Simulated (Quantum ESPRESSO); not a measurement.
# RuN (P1) in Quantum ESPRESSO: convergence with k mesh

Aim: find how far k mesh must go before the results for RuN settle, at LDA. This setting moves, with any that are tied to it; all else stays.

Everything below comes from runs of Quantum ESPRESSO 7.5. Logs are shortened: lines on timing, memory, paths and dates and some standing lists are left out, and cuts for length are marked.

### 1 The cell of the first run

The typed cell holds 2 atoms: a = 3.227 Å, b = 3.227 Å, c = 3.227 Å, α = 60.00°, β = 60.00°, γ = 60.00°.

The cell comes from a database or a generator and needn't be the stable form of this composition.

The cell isn't the ideal one: atoms moved at random, drawn with an rms of 0.1 Å.

### 2 With k mesh 1 × 1 × 1

pw.in

```
&CONTROL
  calculation = 'scf'
  prefix = 'pwscf'
  outdir = './tmp'
  pseudo_dir = './pseudo'
  tprnfor = .true.
  tstress = .true.
  disk_io = 'nowf'
/
&SYSTEM
  ibrav = 0
  nat = 2
  ntyp = 2
  ecutwfc = 88
  nbnd = 17
  occupations = 'smearing'
  smearing = 'gaussian'
  degauss = 0.00367493
/
&ELECTRONS
  conv_thr = 4d-10
  electron_maxstep = 120
  mixing_beta = 0.5
/
ATOMIC_SPECIES
Ru   101.0700 Ru.upf
N     14.0070 N.upf
CELL_PARAMETERS angstrom
   0.0000000000    2.2821370000    2.2821370000
   2.2821370000    0.0000000000    2.2821370000
   2.2821370000    2.2821370000    0.0000000000
ATOMIC_POSITIONS crystal
Ru     0.0540600000    0.0121550000    0.0074790000
N      0.2037930000    0.2655180000    0.2787900000
K_POINTS automatic
1 1 1 0 0 0
```

Potentials or basis: PseudoDojo 0.4.1 SR LDA stringent.

On the command line:

```console
$ OMP_NUM_THREADS=1 pw.x -in pw.in > pw.out
```

pw.out:

```text
This program is part of the open-source Quantum ESPRESSO suite
     for quantum simulation of materials; please cite
[... 6 lines left out ...]
     --------------------
     sticks:   dense  smooth     PW     G-vecs:    dense   smooth      PW
     Sum         913     913    223                17933    17933    2229

     Using Slab Decomposition

     bravais-lattice index     =            0
     lattice parameter (alat)  =       6.0990  a.u.
     unit-cell volume          =     160.4175 (a.u.)^3
     number of atoms/cell      =            2
     number of atomic types    =            2
     number of electrons       =        21.00
     number of Kohn-Sham states=           17
     kinetic-energy cutoff     =      88.0000  Ry
     charge density cutoff     =     352.0000  Ry
     scf convergence threshold =      4.0E-10
     mixing beta               =       0.5000
     number of iterations used =            8  plain     mixing
     Exchange-correlation= SLA  PW   NOGX NOGC
                           (   1   4   0   0   0   0   0)

     celldm(1)=   6.098957  celldm(2)=   0.000000  celldm(3)=   0.000000
     celldm(4)=   0.000000  celldm(5)=   0.000000  celldm(6)=   0.000000

     crystal axes: (cart. coord. in units of alat)
               a(1) = (   0.000000   0.707107   0.707107 )
               a(2) = (   0.707107   0.000000   0.707107 )
               a(3) = (   0.707107   0.707107   0.000000 )

     reciprocal axes: (cart. coord. in units 2 pi/alat)
               b(1) = ( -0.707107  0.707107  0.707107 )
               b(2) = (  0.707107 -0.707107  0.707107 )
               b(3) = (  0.707107  0.707107 -0.707107 )

     PseudoPot. # 1 for Ru read from file:
     Ru.upf
     Pseudo is Norm-conserving + core correction, Zval = 16.0
     Generated using ONCVPSP code by D. R. Hamann
     Using radial grid of 1548 points,  6 beta functions with:
                l(1) =   0
                l(2) =   0
                l(3) =   1
                l(4) =   1
                l(5) =   2
                l(6) =   2

     PseudoPot. # 2 for N  read from file:
     N.upf
     Pseudo is Norm-conserving + core correction, Zval =  5.0
     Generated using ONCVPSP code by D. R. Hamann
     Using radial grid of 1058 points,  4 beta functions with:
                l(1) =   0
                l(2) =   0
                l(3) =   1
                l(4) =   1

     atomic species   valence    mass     pseudopotential
     Ru               16.00   101.07000     Ru( 1.00)
     N                 5.00    14.00700     N ( 1.00)

     No symmetry found

   Cartesian axes

     site n.     atom                  positions (alat units)
         1        Ru     tau(   1) = (   0.0138833   0.0435146   0.0468211  )
         2        N      tau(   2) = (   0.3848839   0.3412377   0.3318530  )

     number of k points=     1  Gaussian smearing, width (Ry)=  0.0037
                       cart. coord. in units 2pi/alat
        k(    1) = (   0.0000000   0.0000000   0.0000000), wk =   2.0000000

     Dense  grid:    17933 G-vectors     FFT dimensions: (  40,  40,  40)

     Initial potential from superposition of free atoms

     starting charge      20.9994, renormalised to      21.0000
     Starting wfcs are   14 randomized atomic wfcs +    3 random wfcs

     Self-consistent Calculation

     iteration #  1     ecut=    88.00 Ry     beta= 0.50
     Davidson diagonalization with overlap
     ethr =  1.00E-02,  avg # of iterations =  5.0

     total energy              =    -222.96804196 Ry
     estimated scf accuracy    <       0.55098125 Ry

     iteration #  2     ecut=    88.00 Ry     beta= 0.50
     Davidson diagonalization with overlap
     ethr =  2.62E-03,  avg # of iterations =  2.0

     total energy              =    -223.06860854 Ry
     estimated scf accuracy    <       0.65911531 Ry

     iteration #  3     ecut=    88.00 Ry     beta= 0.50
     Davidson diagonalization with overlap
     ethr =  2.62E-03,  avg # of iterations =  1.0

     total energy              =    -223.17826221 Ry
     estimated scf accuracy    <       0.01140640 Ry

     iteration #  4     ecut=    88.00 Ry     beta= 0.50
     Davidson diagonalization with overlap
     ethr =  5.43E-05,  avg # of iterations =  2.0

     total energy              =    -223.17927643 Ry
     estimated scf accuracy    <       0.00048834 Ry

     iteration #  5     ecut=    88.00 Ry     beta= 0.50
     Davidson diagonalization with overlap
     ethr =  2.33E-06,  avg # of iterations =  3.0

     total energy              =    -223.17931500 Ry
     estimated scf accuracy    <       0.00001722 Ry

     iteration #  6     ecut=    88.00 Ry     beta= 0.50
     Davidson diagonalization with overlap
     ethr =  8.20E-08,  avg # of iterations =  2.0

     total energy              =    -223.17931643 Ry
     estimated scf accuracy    <       0.00000064 Ry

     iteration #  7     ecut=    88.00 Ry     beta= 0.50
     Davidson diagonalization with overlap
     ethr =  3.03E-09,  avg # of iterations =  2.0

     total energy              =    -223.17931653 Ry
     estimated scf accuracy    <       0.00000007 Ry

     iteration #  8     ecut=    88.00 Ry     beta= 0.50
     Davidson diagonalization with overlap
     ethr =  3.12E-10,  avg # of iterations =  2.0

     total energy              =    -223.17931653 Ry
     estimated scf accuracy    <          2.0E-09 Ry

     iteration #  9     ecut=    88.00 Ry     beta= 0.50
     Davidson diagonalization with overlap
     ethr =  9.75E-12,  avg # of iterations =  2.0

     End of self-consistent calculation

          k = 0.0000 0.0000 0.0000 (  2229 PWs)   bands (ev):

   -56.7127 -27.3159 -26.8700 -26.0395  -1.2088   8.1021   8.2436  10.1843
    14.8413  14.9632  16.6998  18.8085  20.8398  21.4658  30.2914  30.4593
    32.0255

     the Fermi energy is    16.6998 ev

!    total energy              =    -223.17931653 Ry
     estimated scf accuracy    <          2.0E-10 Ry
     smearing contrib. (-TS)   =      -0.00207336 Ry
     internal energy E=F+TS    =    -223.17724318 Ry

     The total energy is F=E-TS. E is the sum of the following terms:
     one-electron contribution =     -62.81291093 Ry
     hartree contribution      =      43.38531829 Ry
     xc contribution           =     -40.00877854 Ry
     ewald contribution        =    -163.74087200 Ry

     convergence has been achieved in   9 iterations

     Forces acting on atoms (cartesian axes, Ry/au):

     atom    1 type  1   force =    -0.06211451   -0.04666689   -0.09135518
     atom    2 type  2   force =     0.06211451    0.04666689    0.09135518

     Total force =     0.169598     Total SCF correction =     0.000040

     Computing stress (Cartesian axis) and pressure

          total   stress  (Ry/bohr**3)                   (kbar)     P=     -534.19
  -0.00424507  -0.00153957  -0.00131191         -624.47     -226.48     -192.99
  -0.00153957  -0.00352381   0.00094431         -226.48     -518.37      138.91
  -0.00131191   0.00094431  -0.00312509         -192.99      138.91     -459.72

=------------------------------------------------------------------------------=
   JOB DONE.
=------------------------------------------------------------------------------=
```

Wall time 1.1 s (1 thread of Arm Neoverse V1, shared host); peak memory 0.05 GiB.

What came out:

```yaml
Free_energy: -3036.5093 eV
Pressure: -53.4 GPa
Largest_force: 3.083 eV/Å
Band_gap_on_the_k_mesh: none (metal or under the smearing width)
```

### 3 With k mesh 2 × 2 × 2

pw.in, as its differences from that of step 2:

```diff
@@ -35,2 +35,2 @@
 K_POINTS automatic
-1 1 1 0 0 0
+2 2 2 0 0 0
```

Potentials or basis: PseudoDojo 0.4.1 SR LDA stringent.

On the command line:

```console
$ OMP_NUM_THREADS=1 pw.x -in pw.in > pw.out
```

Run time: 5.1 s. Hardware: 1 thread of Arm Neoverse V1, shared host; peak memory 0.05 GiB.

Results:

| Item | Value |
| --- | --- |
| Free energy | -3031.8419 eV |
| Pressure | 13.3 GPa |
| Largest force | 1.824 eV/Å |
| Band gap on the k mesh | none (metal or under the smearing width) |

### 4 With k mesh 4 × 4 × 4

pw.in, as its differences from that of step 3:

```diff
@@ -35,2 +35,2 @@
 K_POINTS automatic
-2 2 2 0 0 0
+4 4 4 0 0 0
```

On the command line:

```console
$ OMP_NUM_THREADS=1 pw.x -in pw.in > pw.out
```

It took 19 s on 1 thread of Arm Neoverse V1, shared host; peak memory 0.06 GiB.

Results:

* Free energy: -3033.1220 eV
* Pressure: -5.5 GPa
* Largest force: 3.860 eV/Å
* Band gap on the k mesh: none (metal or under the smearing width)

### 5 With k mesh 5 × 5 × 5

pw.in, as its differences from that of step 4:

```diff
@@ -35,2 +35,2 @@
 K_POINTS automatic
-4 4 4 0 0 0
+5 5 5 0 0 0
```

On the command line:

```console
$ OMP_NUM_THREADS=1 pw.x -in pw.in > pw.out
```

Wall time 37 s (1 thread of Arm Neoverse V1, shared host); peak memory 0.07 GiB.

Results:

```yaml
Free_energy: -3033.0541 eV
Pressure: -5.2 GPa
Largest_force: 3.471 eV/Å
Band_gap_on_the_k_mesh: none (metal or under the smearing width)
```

### 6 With k mesh 6 × 6 × 6

pw.in, as its differences from that of step 5:

```diff
@@ -35,2 +35,2 @@
 K_POINTS automatic
-5 5 5 0 0 0
+6 6 6 0 0 0
```

Potentials or basis: PseudoDojo 0.4.1 SR LDA stringent.

On the command line:

```console
$ OMP_NUM_THREADS=1 pw.x -in pw.in > pw.out
```

Wall time 65 s (1 thread of Arm Neoverse V1, shared host); peak memory 0.1 GiB.

Results (log left out):

| Item | Value |
| --- | --- |
| Free energy | -3033.0734 eV |
| Pressure | -5.3 GPa |
| Largest force | 3.906 eV/Å |
| Band gap on the k mesh | none (metal or under the smearing width) |

### 7 With k mesh 7 × 7 × 7

pw.in, as its differences from that of step 6:

```diff
@@ -35,2 +35,2 @@
 K_POINTS automatic
-6 6 6 0 0 0
+7 7 7 0 0 0
```

On the command line:

```console
$ OMP_NUM_THREADS=1 pw.x -in pw.in > pw.out
```

Run time: 91 s. Hardware: 1 thread of Arm Neoverse V1, shared host; peak memory 0.14 GiB.

Results (log left out):

```yaml
Free_energy: -3033.0851 eV
Pressure: -5.5 GPa
Largest_force: 3.566 eV/Å
Band_gap_on_the_k_mesh: none (metal or under the smearing width)
```

### 8 With k mesh 8 × 8 × 8

pw.in, as its differences from that of step 7:

```diff
@@ -35,2 +35,2 @@
 K_POINTS automatic
-7 7 7 0 0 0
+8 8 8 0 0 0
```

On the command line:

```console
$ OMP_NUM_THREADS=1 pw.x -in pw.in > pw.out
```

It took 2.6 min on 1 thread of Arm Neoverse V1, shared host; peak memory 0.19 GiB.

The run converged. Its results:

| Quantity | Value |
| --- | --- |
| Free energy | -3033.0707 eV |
| Pressure | -5.3 GPa |
| Largest force | 3.659 eV/Å |
| Band gap on the k mesh | none (metal or under the smearing width) |

### 9 With k mesh 10 × 10 × 10

pw.in, as its differences from that of step 8:

```diff
@@ -35,2 +35,2 @@
 K_POINTS automatic
-8 8 8 0 0 0
+10 10 10 0 0 0
```

Potentials or basis: PseudoDojo 0.4.1 SR LDA stringent.

On the command line:

```console
$ OMP_NUM_THREADS=1 pw.x -in pw.in > pw.out
```

Wall time 5 min (1 thread of Arm Neoverse V1, shared host); peak memory 0.33 GiB.

The run converged. Its results:

| Item | Value |
| --- | --- |
| Free energy | -3033.0772 eV |
| Pressure | -5.4 GPa |
| Largest force | 3.630 eV/Å |
| Band gap on the k mesh | none (metal or under the smearing width) |

### 10 With k mesh 11 × 11 × 11

pw.in, as its differences from that of step 9:

```diff
@@ -35,2 +35,2 @@
 K_POINTS automatic
-10 10 10 0 0 0
+11 11 11 0 0 0
```

On the command line:

```console
$ OMP_NUM_THREADS=1 pw.x -in pw.in > pw.out
```

Run time: 6.6 min. Hardware: 1 thread of Arm Neoverse V1, shared host; peak memory 0.42 GiB.

The run converged. Its results:

* Free energy: -3033.0783 eV
* Pressure: -5.4 GPa
* Largest force: 3.691 eV/Å
* Band gap on the k mesh: none (metal or under the smearing width)

### 11 Result

```
      k mesh  energy less the tightest run, at zero smearing (meV/atom)  pressure (GPa)  largest force (eV/Å)  SCF cycles  CPU time (s)  peak memory (GiB)
   1 × 1 × 1                                                   -1708.93          -53.42                 3.083           9           1.1               0.05
   2 × 2 × 2                                                     619.44           13.33                 1.824          10           5.1               0.05
   4 × 4 × 4                                                     -21.84           -5.52                 3.860           9            19               0.06
   5 × 5 × 5                                                      12.43           -5.24                 3.471          10            37               0.07
   6 × 6 × 6                                                       2.75           -5.26                 3.906          10            65                0.1
   7 × 7 × 7                                                      -3.40           -5.48                 3.566           9            91               0.14
   8 × 8 × 8                                                       3.80           -5.35                 3.659          10           150               0.19
10 × 10 × 10                                                       0.61           -5.37                 3.630          10           300               0.33
11 × 11 × 11                                                       0.00           -5.35                 3.691          10           400               0.42
```

Against the tightest run, the energy stays within 1 meV/atom from 10 × 10 × 10 on; the pressure stays within 0.1 GPa from 8 × 8 × 8 on. Not settled before the last step: the largest force (to 0.005 eV/Å). Meshes of other sizes hit other points, so gaps and Fermi surfaces needn't settle smoothly. The tightest run that finished is the yardstick and may itself not be fully converged.
